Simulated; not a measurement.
## Notes on CrCuO2

```
Cu O Cr
1.0
     3.01285    0.00000    0.00000
    -1.50643    2.60921    0.00000
     0.00000    0.00000   11.54892
Cu O Cr
2 4 2
Direct
  0.33330 0.66670 0.25000
  0.66660 0.33330 0.75000
  0.33330 0.66670 0.08810
  0.66660 0.33330 0.58810
  0.33330 0.66670 0.41190
  0.66670 0.33340 0.91190
  0.00000 0.00000 0.00000
  0.00000 0.00000 0.50000
```

Level: PBE, with U_eff = 2.32 eV on Cr d, U_eff = 4.46 eV on Cu d (all-electron-ortho-atomic projectors), collinear spin; 420 eV; 9×9×2 Γ-centred mesh; fermi-dirac occupations (width 0.0307 eV); the program, fixed geometry.

Magnetic state (reached from a saved solution, and it need not be the lowest): Cr7 up, Cr8 down.

**Question.** Which element gives electrons and which takes them?

**Answer.** Bader charges in e: Cr +1.79, Cu +0.54, O -1.16. In the mean Cr gives up most and O takes most.

**Question.** What does the stress say?

**Answer.** The pressure is 0.2 GPa (compression positive), so with the atoms held at these fractions the cell is close to zero pressure.

**Question.** What is the band gap?

**Answer.** The gap is 2.18 eV, indirect or between spins (the least direct gap found is 2.63 eV).

**Question.** Give the spin moments.

**Answer.** Cr7 +2.88, Cr8 -2.88 μB of spin moment in Bader basins; net size 0.00 μB a cell.

**Question.** What is the character of the valence top and the conduction bottom?

**Answer.** Within 0.7 eV of the edges, the states project mainly on Cr d (37 %), O p (30 %) and Cu d (24 %) below the gap and on Cr d (50 %), Cu s (13 %) and O p (12 %) above it.

**Question.** Where is the largest force?

**Answer.** The largest is on O6 (and as large on other atoms): 0.36 eV/Å, components (0.00, 0.00, 0.36). It makes 180° with the line to a nearest neighbour, Cu2 at 1.87 Å, pointing away from it.

**Question.** What do density and ELF say about some of the short contacts?

**Answer.** Cu–O at 1.87 Å: least valence density 0.77 e/Å³ and ELF 0.22 there. O–Cr at 2.02 Å: least valence density 0.57 e/Å³ and ELF 0.12 there. Both are smooth PAW fields, read partly inside the augmentation spheres.

Origin: a database entry at a rescaled volume.

Timing: the run behind this (8 atoms in its input) took 3.7 min of wall time on one thread (processor not recorded). The program was a development build.
